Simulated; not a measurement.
A crystal relaxed with r2SCAN has space group P-3m1 (No. 164) and a = 4.510 Å, c = 8.100 Å.

| atom | site | x | y | z |
| --- | --- | --- | --- | --- |
| Ba | 2d | 0.6667 | 0.3333 | 0.6840 |
| H | 2d | 0.6667 | 0.3333 | 0.3565 |
| H | 1b | 0.0000 | 0.0000 | 0.5000 |
| Xx | 1a | 0.0000 | 0.0000 | 0.0000 |

The r2SCAN gap is indirect, 2.75 eV (A to L), below the direct gap of 3.13 eV at A. The HSE06 gap is indirect, 3.15 eV (A to L), below the direct gap of 3.55 eV at A. PBE gives an indirect gap of 2.33 eV, from A to L; the least direct gap is 2.69 eV at A. Meshes: r2SCAN 6×6×4, HSE06 6×6×2, PBE 6×6×4. r2SCAN's ε∞ is 4.2 along x and y, 4.0 along z.

**Question.** Which element is Xx?
A. F
B. Br
C. I
D. Cl

**Answer.** C. Xx is I: Ba2H3I (P-3m1) from a database structure. Around Ba lie 7 H at 2.62–3.00 Å and 3 I at 3.65 Å; around H lie 4 Ba at 2.62–2.65 Å; around H lie 6 Ba at 3.00 Å; around I lie 6 Ba at 3.65 Å.

(Simulation; spin polarisation is off.)

No spin-orbit coupling is included; it can move band edges with weight on the heavy atoms by tenths of an eV.

The meshes of the hybrids are coarse, so their gaps aren't converged to the digits shown.

Time and hardware: 8 timed runs behind this (inputs of 6 atoms) took 2.2 s to 2.1 min of wall time each (median 11 s), on 4 threads of Arm Neoverse V1. For example: PBE band structure, 3.9 s; r2SCAN single point, 4.7 s; r2SCAN relaxation, 14 s; HSE06 single point, 84 s. This isn't a like-for-like benchmark. The hosts were shared with other jobs. The program was a development build.
